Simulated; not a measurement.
The calculation used DFT PBE, scalar-relativistic, plane waves, PAW. All cells share a 420 eV cutoff and Γ-centred k meshes spaced at most about 0.3 Å⁻¹ (2π included). No spin polarisation.

Each guess is relaxed in cell and atoms at zero pressure, on a coarse mesh first where it starts far from rest and then on a converged one. The steps can't lower the symmetry of the start, but it can rise. Energies are static (0 K, no zero-point motion).

Two unrelaxed guesses for YAl2N3:

A.

```yaml
crystal:
  lattice:
    - [-1.71661, 1.71661, 7.28296]
    - [1.71661, -1.71661, 7.28296]
    - [1.71661, 1.71661, -7.28296]
  atoms:
    - { symbol: Y, position: [0.00000, 0.00000, 0.00000] }
    - { symbol: Al, position: [0.66667, 0.66667, 0.00000] }
    - { symbol: Al, position: [0.33333, 0.33333, 0.00000] }
    - { symbol: N, position: [0.25000, 0.75000, 0.50000] }
    - { symbol: N, position: [0.91667, 0.41667, 0.50000] }
    - { symbol: N, position: [0.58333, 0.08333, 0.50000] }
```

B.

```yaml
crystal:
  lattice:
    - [-1.71661, 1.71661, 7.28296]
    - [1.71661, -1.71661, 7.28296]
    - [1.71661, 1.71661, -7.28296]
  atoms:
    - { symbol: Y, position: [0.00000, 0.00000, 0.00000] }
    - { symbol: Al, position: [0.66667, 0.66667, 0.00000] }
    - { symbol: Al, position: [0.33333, 0.33333, 0.00000] }
    - { symbol: N, position: [0.08333, 0.58333, 0.50000] }
    - { symbol: N, position: [0.41667, 0.91667, 0.50000] }
    - { symbol: N, position: [0.75000, 0.25000, 0.50000] }
```

**Question.** Which guess leads to the lower structure, and by how much?

**Answer.** Both fall into one structure. A: I-4m2 at 14.3 Å³/atom → I-4m2 at 12.9 Å³/atom; B: I-4m2 at 14.3 Å³/atom → I-4m2 at 12.9 Å³/atom. Conventional cell: a = 3.325 Å, c = 14.040 Å. Y is surrounded by 4 N at 2.22 Å; Al has 4 N at 1.94–1.96 Å; around N on a site of symmetry 2mm lie 2 Al at 1.96 Å and 2 Y at 2.22 Å; N on a site of symmetry -4m2 is surrounded by 4 Al at 1.94 Å.

```
CELL_PARAMETERS angstrom
-1.66271 1.66271 7.02010
1.66271 -1.66271 7.02010
1.66271 1.66271 -7.02010
ATOMIC_POSITIONS crystal
Y 0.00000 0.00000 0.00000
Al 0.67815 0.67815 0.00000
Al 0.32185 0.32185 0.00000
N 0.10491 0.60491 0.50000
N 0.39509 0.89509 0.50000
N 0.75000 0.25000 0.50000
```

Ends held by symmetry can be saddle points. This end isn't the lowest form computed: that has Y and Al ordered on wurtzite sites, space group Cmc2_1 (No. 36), is reached from a Materials Project cell and lies 189 meV/atom below it. Some structure types and database cells were kept out of the candidates from the start, so a known form may be missing.
